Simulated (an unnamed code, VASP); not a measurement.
# Mg3ZnO4 in VASP and in the unnamed code

```
Mg Zn O
1.0
     3.02619    0.00000    0.00000
     0.00000    3.02619    0.00000
     0.00000    0.00000    8.55324
Mg Zn O
3 1 4
Direct
  0.50000 0.50000 0.75043
  0.00000 0.00000 0.50000
  0.50000 0.50000 0.24957
  0.00000 0.00000 0.00000
  0.00000 0.00000 0.25308
  0.50000 0.50000 0.00000
  0.00000 0.00000 0.74692
  0.50000 0.50000 0.50000
```

The cell comes from a database or a generator and needn't be the stable form of this composition.

Alike in both runs: task relaxation of cell and atoms; functional PBE; k mesh 10 × 10 × 4; occupations gaussian, width 0.02 eV; no spin polarisation.

```csv
,VASP,unnamed code
version,VASP 6.6.1,unnamed code
potentials or method,"VASP PAW PBE potentials, release 64 (Mg, Zn, O)","scalar-relativistic, plane waves, PAW"
plane-wave cutoff (eV),600,420
valence electrons in the cell,42,66
```

|  | VASP | unnamed code | unnamed code less VASP |
| --- | --- | --- | --- |
| gap on the k mesh at the Fermi level, each at its own relaxed structure (eV) | 2.46 | 2.47 | +0.009 |
| relaxed volume (Å³/atom) | 9.73 | 9.77 | +0.033 |
| relaxed cell length with the largest relative difference (Å) | 8.533 | 8.545 | +0.0114 |

The two sets of potentials don't hold the same shells in valence.

A k mesh can miss the band edges.

Cost of the runs:

- unnamed code: 9.5 s of wall time on 4 threads of an Arm Neoverse V2, started by `dft run input.yaml --threads 4 --pin off --max-ram 9216MiB --backend cpu --events-out ev --progress --plain --runs-dir out`.

Each time is that of a single run on a host shared with other jobs, which can slow it. The unnamed code's time covers its whole relaxation, of 4 steps. The unnamed code was a development build.
